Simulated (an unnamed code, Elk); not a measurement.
## Core levels of LuAu

```xyz
2
Lattice="3.4966 0.0000 0.0000 0.0000 3.4966 0.0000 0.0000 0.0000 3.4966" Properties=species:S:1:pos:R:3 pbc="T T T"
Lu    1.7483    1.7483    1.7483
Au    0.0000    0.0000    0.0000
```

Atom numbers follow the list: Lu1, Au2.

Structure from Materials Project entry mp-11249 (possibly hypothetical), not relaxed further.

These are results of DFT, PBE, all-electron APW+lo, Dirac cores, scalar-relativistic bands (Elk 11.2.3 with local patches), not measurements.

Numerical set-up: a Γ-centred 9×9×9 k mesh, Fermi–Dirac smearing of 0.0272 eV, R·Kmax = 8 on the mean sphere radius, lmax = 10, no spin polarisation; the unnamed code's LAPW agrees with Elk's plain run of this crystal in finding no gap (where the two part, Elk's levels and gaps are left out).

Levels are Kohn–Sham eigenvalues in eV below the Fermi level. Cores are solved by the Dirac equation on point nuclei, without Breit or QED terms; the bands are scalar-relativistic. These are initial-state values: measured binding energies are usually larger (except deep s levels of the heaviest atoms), while splittings and shifts carry over better.

Lu1 (sphere radius 2.64 bohr, 68.92 e inside): 1s 63161.1, 2s 10741.4, 2p1/2 10250.9, 2p3/2 9133.3, 3s 2430.9, 3p1/2 2214.3, 3p3/2 1975.85, 3d3/2 1608.58, 3d5/2 1556.54, 4s 480.54, 4p1/2 392.34, 4p3/2 338.10, 4d3/2 193.23, 4d5/2 183.32
Au2 (sphere radius 2.64 bohr, 77.94 e inside): 1s 80656.4, 2s 14218.6, 2p1/2 13632.5, 2p3/2 11796.5, 3s 3354.7, 3p1/2 3091.7, 3p3/2 2686.5, 3d3/2 2250.9, 3d5/2 2163.8, 4s 726.94, 4p1/2 614.84, 4p3/2 517.66, 4d3/2 334.52, 4d5/2 316.42, 5s 106.32

**Question.** What are the spin–orbit splittings of the core shells of Au2?

**Answer.** 2p 1836.0 eV, 3p 405.2 eV, 3d 87.1 eV, 4p 97.2 eV, 4d 18.1 eV.

Shifts from these values (positive: deeper below the Fermi level) under changes of the run:

```tsv
change	Lu1 1s (eV)	Lu1 4d5/2 (eV)	Au2 1s (eV)	Au2 5s (eV)
volume scaled by 1.03	+0.08	+0.07	-0.07	-0.08
functional LDA	-55.05	-0.36	?	?
```

**Question.** What belongs in the row "functional LDA", column "Au2 1s (eV)"?

**Answer.** -64.94.

**Question.** Fill in "Au2 5s (eV)" for the row "functional LDA".

**Answer.** +0.11.

Wall times with 2 atoms in the input: unnamed code, 70 s, on one thread (processor not recorded). The unnamed code was a development build.
